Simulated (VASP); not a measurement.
# Mo3Se4 (P1) in VASP: further runs, part 2 of 2

VASP 6.6.1.

### Step 3. Single point, PBE

INCAR

```
ALGO     = Fast           # electronic algorithm
EDIFF    = 1E-7           # SCF threshold, eV
ENCUT    = 520            # plane-wave cutoff, eV
GGA      = PE             # functional
ISIF     = 2              # what is computed and relaxed
ISMEAR   = -1             # smearing method
LASPH    = True           # aspherical terms in the spheres
LCHARG   = False          # write CHGCAR
LREAL    = False          # projectors in reciprocal space
LWAVE    = False          # write WAVECAR
NBANDS   = 79             # bands
NELM     = 100            # most SCF steps
PREC     = Accurate       # precision mode
SIGMA    = 0.1            # smearing width, eV
```

KPOINTS

```
k-points
0
Gamma
  2 2 2
```

POSCAR

```
Mo3Se4
1.0
    4.7847424300      2.7624708300      3.7462571100
   -4.7847424300      2.7624708300      3.7462571100
    0.0000000000     -5.5249461600      3.7462537900
Mo Se
6 8
Direct
    0.2054640185      0.4293151486      0.5435947873
    0.5232054894      0.2067627504      0.3871673872
    0.4063317664      0.5426350282      0.2308902298
    0.7843785951      0.5840894439      0.4471752245
    0.4649750973      0.7872183576      0.6001794039
    0.5670902939      0.4338818696      0.7734032658
    0.3567925052      0.1190123077      0.7347825298
    0.7248584650      0.3707123380      0.1174173226
    0.1282884076      0.7530171248      0.3877342446
    0.6379506666      0.8622421547      0.2489244000
    0.2635867023      0.6378741433      0.8780216404
    0.8506250898      0.2623278008      0.5963294121
    0.1904183297      0.2318425031      0.1946035676
    0.7924622571      0.7872124448      0.7990492861
```

Potentials or basis: VASP PAW PBE potentials, release 64 (Mo_sv, Se).

The run is started by

```bash
cat potpaw_PBE.64/Mo_sv/POTCAR potpaw_PBE.64/Se/POTCAR > POTCAR
mpirun -np 1 vasp_std > vasp.out
```

OUTCAR:

```text
EDIFF = 1E-7
   ENCUT = 520
   GGA = PE
   ISIF = 2
   ISMEAR = -1
   LASPH = True
   LREAL = False
   NELM = 100
   PREC = Accurate

 ion  position               nearest neighbor table
   1  0.205  0.429  0.544-   9 2.48  11 2.61  12 2.63   3 2.63  13 2.64   7 2.67   6 2.82   2 2.83
                             5 2.92   4 3.08
   2  0.523  0.207  0.387-   8 2.53  13 2.55  12 2.57  10 2.60   3 2.63   7 2.67   1 2.83   6 2.96
[... 879 lines left out ...]
  energy-cutoff  :      520.00
  volume of cell :      297.10
      direct lattice vectors                 reciprocal lattice vectors
     4.784742430  2.762470830  3.746257110     0.104498833  0.060332394  0.088977748
    -4.784742430  2.762470830  3.746257110    -0.104498833  0.060332394  0.088977748
     0.000000000 -5.524946160  3.746253790     0.000000000 -0.120664894  0.088977676

 POSITION                                       TOTAL-FORCE (eV/Angst)
 -----------------------------------------------------------------------------------
     -1.07107     -1.24977      4.41449         1.286505     -0.765559     -0.386694
      1.51410     -0.12256      4.18508        -0.062113     -0.962860      1.307300
     -0.65218      1.34584      4.42005        -0.693017      1.068807      0.598828
      0.95833      1.30973      6.80187        -0.784095     -0.537385      0.235959
     -1.54185      0.14319      6.93946         0.312536      0.638541     -1.475017
      0.63737     -1.50786      6.64726        -0.247953      1.306438      1.046947
      1.13772     -2.74524      4.53517        -0.717524      0.448036      0.329460
      1.69450      2.37776      4.54417         0.305695      0.176450      0.200104
     -2.98917      0.29237      4.75415        -0.307652      0.386053      0.321493
     -1.07318      2.76895      6.55264        -0.818871     -0.398783     -0.374154
     -1.79087     -2.36076      6.66640         0.049864     -0.148233     -0.555748
      2.81485     -0.22019      6.40341         1.175016     -0.645538     -0.130640
     -0.19820      0.09131      2.31093         0.347623     -0.643656      0.112985
      0.02512     -0.05090      8.91131         0.153985      0.077689     -1.230825
 -----------------------------------------------------------------------------------
    total drift:                                0.000098      0.000455     -0.000081

  FREE ENERGIE OF THE ION-ELECTRON SYSTEM (eV)
  ---------------------------------------------------
  free  energy   TOTEN  =      -100.1137621921 eV

  energy  without entropy=      -99.7785934354  energy(sigma->0) =      -99.94617781
```

OSZICAR:

```text
N       E                     dE             d eps       ncg     rms          rms(c)
DAV:   1     0.131523922853E+04    0.13152E+04   -0.74683E+04  1408   0.158E+03
DAV:   2    -0.189458127394E+02   -0.13342E+04   -0.13004E+04  1496   0.420E+02
DAV:   3    -0.102076745668E+03   -0.83131E+02   -0.80603E+02  1648   0.879E+01
[... 13 lines left out ...]
RMM:  17    -0.100113758919E+03   -0.40994E-05   -0.40242E-05  1697   0.139E-02    0.617E-03
RMM:  18    -0.100113761175E+03   -0.22562E-05   -0.14530E-05  1776   0.740E-03    0.443E-03
RMM:  19    -0.100113761722E+03   -0.54752E-06   -0.49791E-06  1559   0.424E-03    0.180E-03
RMM:  20    -0.100113762066E+03   -0.34331E-06   -0.18132E-06  1329   0.237E-03    0.573E-04
RMM:  21    -0.100113762182E+03   -0.11630E-06   -0.62567E-07  1068   0.118E-03    0.268E-04
RMM:  22    -0.100113762192E+03   -0.10017E-07   -0.21848E-07   947   0.669E-04
   1 F= -.10011376E+03 E0= -.99946178E+02  d E =-.335169E+00
```

stdout:

```text
POSCAR found type information on POSCAR MoSe
 POSCAR found :  2 types and      14 ions
 scaLAPACK will be used
 LDA part: xc-table for (Slater+PW92), standard interpolation
 POSCAR, INCAR and KPOINTS ok, starting setup
 FFT: planning ... GRIDC
 FFT: planning ... GRID_SOFT
 FFT: planning ... GRID
 WAVECAR not read
 entering main loop
```

It took 3.5 min on 1 thread of Intel Xeon 6975P-C (Granite Rapids), shared host; peak memory 0.42 GiB.

What came out:

```yaml
Free_energy: -100.1138 eV
Pressure: 1.0 GPa
Largest_force: 1.692 eV/Å
Band_gap_on_the_k_mesh: none (metal or under the smearing width)
```

Forces in eV/Å, atoms in the order of the input:
```
Mo   1.287 -0.766 -0.387
Mo  -0.062 -0.963  1.307
Mo  -0.693  1.069  0.599
Mo  -0.784 -0.537  0.236
Mo   0.313  0.639 -1.475
Mo  -0.248  1.306  1.047
Se  -0.718  0.448  0.329
Se   0.306  0.176  0.200
Se  -0.308  0.386  0.321
Se  -0.819 -0.399 -0.374
Se   0.050 -0.148 -0.556
Se   1.175 -0.646 -0.131
Se   0.348 -0.644  0.113
Se   0.154  0.078 -1.231
```

Levels at points of the mesh, in eV from the Fermi level:
```csv
k point,band 63,band 64,band 65,band 66,band 67,band 68,band 69,band 70
"(0.00, 0.00, 0.00)",-0.64,-0.30,-0.12,-0.07,0.54,0.72,1.02,1.35
"(0.50, 0.00, 0.00)",-0.66,-0.42,-0.04,0.06,0.24,0.40,1.26,1.27
"(0.00, 0.50, 0.00)",-0.52,-0.35,-0.16,-0.11,-0.04,0.19,1.16,1.39
"(0.00, 0.00, 0.50)",-0.78,-0.43,-0.26,-0.09,0.19,0.43,1.11,1.39
"(0.50, 0.50, 0.00)",-0.81,-0.36,-0.32,-0.06,0.03,0.34,1.15,1.28
"(0.50, 0.00, 0.50)",-0.79,-0.62,-0.30,-0.06,0.02,0.42,1.17,1.25
"(0.00, 0.50, 0.50)",-0.75,-0.59,-0.31,-0.12,0.04,0.26,1.08,1.24
"(0.50, 0.50, 0.50)",-0.68,-0.57,-0.44,-0.29,-0.13,-0.01,1.36,1.44
```

Caveat: the k mesh is coarse (spacing up to 0.47 Å⁻¹), so the values aren't converged; forces of over 1 eV/Å show positions far from the minimum, so gaps and moduli don't describe the material at rest.

### Step 4. Single point, PBE

INCAR

```
PREC = Accurate
ENCUT = 520
EDIFF = 1E-6
ISMEAR = -1
SIGMA = 0.1
LREAL = False
LASPH = True
NELM = 100
ALGO = Fast
ISIF = 2
LWAVE = False
LCHARG = True
GGA = PE
LELF = True
LVHAR = True
NBANDS = 79
```

KPOINTS

```
regular mesh
0
Gamma
  2 2 2
```

POSCAR

```
Mo3Se4
1.0
    4.7847424300      2.7624708300      3.7462571100
   -4.7847424300      2.7624708300      3.7462571100
    0.0000000000     -5.5249461600      3.7462537900
Mo Se
6 8
Direct
    0.2002201775      0.4212738738      0.5313845787
    0.5278100165      0.1972691310      0.3849507186
    0.4158367130      0.5553096334      0.2173801190
    0.7788492381      0.5818904647      0.4327451647
    0.4547358403      0.7660552106      0.5922209145
    0.5864501596      0.4618488862      0.7507618020
    0.3717070587      0.1297341590      0.7396306893
    0.7383151197      0.3510123490      0.1338067983
    0.1200272235      0.7811677229      0.4075975922
    0.6390526050      0.8544180118      0.2456157897
    0.2523742306      0.6406891770      0.8729400203
    0.8546739243      0.2417730121      0.5819071508
    0.1739870607      0.2352129269      0.2067138749
    0.7955538886      0.7962341760      0.7874225322
```

The run is started by

```bash
cat potpaw_PBE.64/Mo_sv/POTCAR potpaw_PBE.64/Se/POTCAR > POTCAR
mpirun -np 1 vasp_std > vasp.out
```

Wall time 3.4 min (1 thread of Intel Xeon 6975P-C (Granite Rapids), shared host); peak memory 0.42 GiB.

Results (log left out):

```yaml
Free_energy: -99.5956 eV
Pressure: 0.7 GPa
Largest_force: 2.215 eV/Å
Band_gap_on_the_k_mesh: none (metal or under the smearing width)
```

Forces on the atoms (eV/Å):
```
Mo   0.662 -0.116  0.854
Mo  -1.291 -0.904  1.073
Mo  -0.143 -1.375 -0.738
Mo   0.497 -0.938  0.752
Mo  -1.222  1.815  0.348
Mo   1.027 -1.434 -0.473
Se  -0.491  0.710  0.212
Se  -0.693  1.838 -0.580
Se   1.086  0.372 -0.869
Se  -1.522  0.607  0.022
Se   0.708 -0.472 -0.465
Se   0.223 -0.601  0.682
Se   1.117  0.587  0.312
Se   0.041 -0.090 -1.130
```

Stress tensor (GPa, compression positive):
```
 0.60 -2.01  0.65
-2.01  3.11  0.60
 0.65  0.60 -1.65
```

Levels at points of the mesh, in eV from the Fermi level:
```tsv
k point	band 64	band 65	band 66	band 67	band 68	band 69
(0.00, 0.00, 0.00)	-0.45	-0.17	-0.03	0.48	0.56	1.12
(0.50, 0.00, 0.00)	-0.47	-0.19	0.09	0.25	0.28	1.19
(0.00, 0.50, 0.00)	-0.60	-0.18	-0.13	-0.04	0.27	1.20
(0.00, 0.00, 0.50)	-0.56	-0.37	-0.03	0.23	0.38	1.12
(0.50, 0.50, 0.00)	-0.45	-0.24	-0.18	0.06	0.29	1.16
(0.50, 0.00, 0.50)	-0.60	-0.30	-0.28	0.09	0.36	1.08
(0.00, 0.50, 0.50)	-0.64	-0.53	-0.04	0.03	0.23	1.05
(0.50, 0.50, 0.50)	-0.56	-0.42	-0.35	-0.02	0.07	1.31
```

Caveat: the k mesh is coarse (spacing up to 0.47 Å⁻¹), so the values aren't converged; forces of over 1 eV/Å show positions far from the minimum, so gaps and moduli don't describe the material at rest.
